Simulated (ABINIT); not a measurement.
# ZrS (Fm-3m) in ABINIT: further runs, part 2 of 2

ABINIT 10.8.3 (patched build).

## (3) Equation of state, BP86+D2

File run.abi:

```
# Datasets: one volume each
ndtset 7
getwfk -1
scalecart1 3*0.9795861087
scalecart2 3*0.9864848297
scalecart3 3*0.9932883884
scalecart4 3*1.0000000000
scalecart5 3*1.0066227096
scalecart6 3*1.0131594038
scalecart7 3*1.0196128224

# Pseudopotentials
pp_dirpath "./"
pseudos "Zr.GGA_PBE-JTH.xml, S.GGA_PBE-JTH.xml"

# Structure
acell 3.7123106012 3.7123106012 3.7123106012 Angstrom
rprim
     0.0000000000     0.7071067812     0.7071067812
     0.7071067812     0.0000000000     0.7071067812
     0.7071067812     0.7071067812     0.0000000000
ntypat 2
znucl 40 16
natom 2
typat 1 2
xred
     0.0000000000     0.0000000000     0.0000000000
     0.5000000000     0.5000000000     0.5000000000

# Plane-wave basis
ecut 20.0
pawecutdg 40.0

# k points
kptopt 1
ngkpt 9 9 9
nshiftk 1
shiftk 0.0 0.0 0.0

# Exchange and correlation
ixc -106132
vdw_xc 5

# Bands and occupations
nband 13
occopt 3
tsmear 0.00183747

# SCF cycle
nstep 100
tolvrs 1.0e-9

# Output
iomode 3
prtwf 1
prtden 0
prteig 0
prtebands 0
enunit 1
```

Potentials or basis: JTH PAW PBE v2.0.

Started as:

```sh
$ abinit run.abi > log 2>&1
```

run.abo:

```text
.Version 10.8.3 of ABINIT
 DATASET    1 : space group Fm -3 m (#225); Bravais cF (face-center cubic)
================================================================================
 Values of the parameters that define the memory need for DATASET  1.
     intxc =       0    ionmov =       0      iscf =      17    lmnmax =      18
     lnmax =       6     mgfft =      30  mpssoang =       3    mqgrid =    3001
     natom =       2  nloc_mem =       2    nspden =       1   nspinor =       1
    nsppol =       1      nsym =      48    n1xccc =       1    ntypat =       2
    occopt =       3   xclevel =       2
       mpw =        1002          nfft =       27000          nkpt =          35
 PAW method is used; the additional fine FFT grid is defined by:
   mgfftf=        40    nfftf =     64000
================================================================================
================================================================================
[... 71 lines left out ...]
 DATASET    7 : space group Fm -3 m (#225); Bravais cF (face-center cubic)
================================================================================
 Values of the parameters that define the memory need for DATASET  7.
     intxc =       0    ionmov =       0      iscf =      17    lmnmax =      18
     lnmax =       6     mgfft =      30  mpssoang =       3    mqgrid =    3001
     natom =       2  nloc_mem =       2    nspden =       1   nspinor =       1
    nsppol =       1      nsym =      48    n1xccc =       1    ntypat =       2
    occopt =       3   xclevel =       2
       mpw =        1125          nfft =       27000          nkpt =          35
 PAW method is used; the additional fine FFT grid is defined by:
   mgfftf=        45    nfftf =     91125
================================================================================
================================================================================

--------------------------------------------------------------------------------
------------- Echo of variables that govern the present computation ------------
--------------------------------------------------------------------------------
 -outvars: echo values of preprocessed input variables --------
            acell      7.0152503306E+00  7.0152503306E+00  7.0152503306E+00 Bohr
              amu      9.12240000E+01  3.20660000E+01
             ecut      2.00000000E+01 Hartree
[... 152 lines left out ...]

   3.39016344E+02                                ecore*ucvol(ha*bohr**3)
--------------------------------------------------------------------------------

================================================================================

--- !BeginCycle
iteration_state: {dtset: 1, }
solver: {iscf: 17, nstep: 100, nline: 4, wfoptalg: 10, }
tolerances: {tolvrs: 1.00E-09, }
...
[... 1205 lines left out ...]
-Cartesian components of stress tensor (GPa)         [Pressure= -1.3986E+01 GPa]
- sigma(1 1)=  1.39860787E+01  sigma(3 2)=  0.00000000E+00
- sigma(2 2)=  1.39860787E+01  sigma(3 1)=  0.00000000E+00
- sigma(3 3)=  1.39860787E+01  sigma(2 1)=  0.00000000E+00

== END DATASET(S) ==============================================================
================================================================================

 -outvars: echo values of variables after computation  --------
            acell      7.0152503306E+00  7.0152503306E+00  7.0152503306E+00 Bohr
           etotal1    -5.8004881352E+01
           etotal2    -5.8004714736E+01
           etotal3    -5.8004039482E+01
           etotal4    -5.8002924127E+01
           etotal5    -5.8001414551E+01
           etotal6    -5.7999569967E+01
           etotal7    -5.7997418925E+01
            fcart1    -0.0000000000E+00 -0.0000000000E+00 -0.0000000000E+00
                      -0.0000000000E+00 -0.0000000000E+00 -0.0000000000E+00
            fcart2    -0.0000000000E+00 -0.0000000000E+00 -0.0000000000E+00
                      -0.0000000000E+00 -0.0000000000E+00 -0.0000000000E+00
            fcart3    -0.0000000000E+00 -0.0000000000E+00 -0.0000000000E+00
                      -0.0000000000E+00 -0.0000000000E+00 -0.0000000000E+00
            fcart4    -0.0000000000E+00 -0.0000000000E+00 -0.0000000000E+00
                      -0.0000000000E+00 -0.0000000000E+00 -0.0000000000E+00
            fcart5    -0.0000000000E+00 -0.0000000000E+00 -0.0000000000E+00
                      -0.0000000000E+00 -0.0000000000E+00 -0.0000000000E+00
[... 38 lines left out ...]
                       0.0000000000E+00  0.0000000000E+00  0.0000000000E+00
           xangst1     0.0000000000E+00  0.0000000000E+00  0.0000000000E+00
                       2.5714135354E+00  2.5714135354E+00  2.5714135354E+00
           xangst2     0.0000000000E+00  0.0000000000E+00  0.0000000000E+00
                       2.5895226780E+00  2.5895226780E+00  2.5895226780E+00
           xangst3     0.0000000000E+00  0.0000000000E+00  0.0000000000E+00
                       2.6073820196E+00  2.6073820196E+00  2.6073820196E+00
           xangst4     0.0000000000E+00  0.0000000000E+00  0.0000000000E+00
                       2.6250000000E+00  2.6250000000E+00  2.6250000000E+00
           xangst5     0.0000000000E+00  0.0000000000E+00  0.0000000000E+00
                       2.6423846127E+00  2.6423846127E+00  2.6423846127E+00
           xangst6     0.0000000000E+00  0.0000000000E+00  0.0000000000E+00
                       2.6595434350E+00  2.6595434350E+00  2.6595434350E+00
           xangst7     0.0000000000E+00  0.0000000000E+00  0.0000000000E+00
                       2.6764836588E+00  2.6764836588E+00  2.6764836588E+00
             xred      0.0000000000E+00  0.0000000000E+00  0.0000000000E+00
                       5.0000000000E-01  5.0000000000E-01  5.0000000000E-01
 Calculation completed.
```

What came out:

| Property | Result |
| --- | --- |
| Equilibrium volume | 17.07 Å³/atom |
| Bulk modulus | 159 GPa |
| Pressure derivative of the bulk modulus | 5.1 |

Energy against volume, from the lowest point:
```tsv
volume (Å³/atom)	energy (meV/atom)
17.003	0.00
17.364	2.27
17.726	11.45
18.088	26.63
18.450	47.17
18.811	72.27
19.173	101.53
```

Caveat: pressures at fixed basis lie under the slope of the energies; the PAW data sets were made with another functional, which shifts forces and pressure a little.
